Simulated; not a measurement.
# InRh: equation of state with PBEsol

Crystal: InRh.

```xyz
2
Lattice="3.1960 0.0000 0.0000 0.0000 3.1960 0.0000 0.0000 0.0000 3.1960" Properties=species:S:1:pos:R:3 pbc="T T T"
In    1.5980    1.5980    1.5980
Rh    0.0000    0.0000    0.0000
```

| Property | Result |
| --- | --- |
| Program | unnamed code |
| Task | equation of state |
| Functional | PBEsol |
| Potentials or basis | all-electron LAPW, scalar-relativistic |
| Basis error allowed | 0.001 eV/atom |
| k mesh | 8 × 8 × 8 |
| Occupations | fermi-dirac, width 0.05 eV |
| Spin | no spin polarisation |

- Equilibrium volume: 16.21 Å³/atom
- Bulk modulus: 174 GPa
- Pressure derivative of the bulk modulus: 5.1

Energy against volume, from the lowest point:
```
volume (Å³/atom)  energy (meV/atom)
          15.343              28.13
          15.670              10.30
          15.996               1.27
          16.323               0.00
          16.649               5.62
          16.976              17.31
          17.302              34.35
```

All runs of the series together: 88 s on 1 thread of Intel(R) Xeon(R) Processor @ 2.70GHz, with other jobs on the host.
